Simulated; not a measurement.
NMR crystallography of AlH3O3: given against relaxed positions

Start: a computed structure from the Materials Project (it need not be an observed phase), taken as it stands.

Space group Pnma (No. 62); a = 5.0192, b = 7.0484, c = 5.0339 Å.

```csv
site,Wyckoff,site symmetry,x,y,z
Al,4a,-1,0.0000,0.5000,0.0000
H5,4c,.m.,0.2634,0.2500,0.2938
H9,4b,-1,0.0000,0.0000,0.5000
H13,4c,.m.,0.3486,0.2500,0.8527
O17,4c,.m.,0.4426,0.2500,0.3762
O21,8d,1,0.3383,0.0734,0.8486
```

One atom of each set is listed.

Level of theory: DFT, PBE, plane waves and PAW, scalar-relativistic, 420 eV cutoff, Γ-centred 5×4×5 k-points, Fermi–Dirac smearing 0.02 eV.

The largest force at the start is 0.22 eV/Å. Relaxing the ions at fixed cell moves them by 0.093 Å at most (atom 6, H) and 0.039 Å rms. End positions:

Al (0.0000, 0.5000, 0.0000)
H5 (0.2786, 0.2500, 0.2833)
H9 (0.0000, 0.0000, 0.5000)
H13 (0.3484, 0.2500, 0.8527)
O17 (0.4512, 0.2500, 0.3765)
O21 (0.3383, 0.0734, 0.8484)

| site | moved (Å) | first shell before | first shell after | V_zz before (10²¹ V/m²) | η before |
| --- | --- | --- | --- | --- | --- |
| Al | 0.000 | 6 O at 1.89–2.00 Å | 6 O at 1.88–2.00 Å | 1.36 | 0.33 |
| H5 | 0.093 | 1 O at 0.99 Å | 1 O at 0.99 Å | 3.26 | 0.09 |
| H9 | 0.000 | 2 O at 1.23 Å, angle 180° | 2 O at 1.23 Å, angle 180° | 0.20 | 0.55 |
| H13 | 0.001 | 2 O at 1.25 Å, angle 175° | 2 O at 1.25 Å, angle 175° | -0.058 | 0.82 |
| O17 | 0.043 | 1 H at 0.99 Å, 2 Al at 1.89 Å; also 1 H at 1.82 Å | 1 H at 0.99 Å, 2 Al at 1.88 Å; also 1 H at 1.83 Å | 10.17 | 0.81 |
| O21 | 0.001 | 2 H at 1.23–1.25 Å, 2 Al at 1.93–2.00 Å | 2 H at 1.23–1.25 Å, 2 Al at 1.93–2.00 Å | 2.26 | 0.58 |

(1) How do the gradients change?

Answers

(1) 

```json
{"site": "Al", "V_zz after": "1.37", "η after": "0.36", "change of V_zz": "+0.01"}
{"site": "H5", "V_zz after": "3.41", "η after": "0.09", "change of V_zz": "+0.15"}
{"site": "H9", "V_zz after": "0.19", "η after": "0.58", "change of V_zz": "-0.01"}
{"site": "H13", "V_zz after": "-0.056", "η after": "0.93", "change of V_zz": "0.00"}
{"site": "O17", "V_zz after": "9.99", "η after": "0.84", "change of V_zz": "-0.18"}
{"site": "O21", "V_zz after": "2.28", "η after": "0.50", "change of V_zz": "+0.02"}
```

The largest change of V_zz is on O17, from 10.17 to 9.99. In per cent, |V_zz| changes by +1 on Al, +5 on H, -2 to +1 on O (all sites that start above 0.5).

Timing: of two timed runs behind this (inputs of 28 atoms), the shorter took 24 s of wall time and the longer 68 s, on one thread of Arm Neoverse V2. Launch command: `dft run input.yaml --threads 1 --pin off --max-ram 2560MiB --backend cpu --events-out ev --progress --plain --runs-dir out`. The hosts were shared, and the program was a development build.
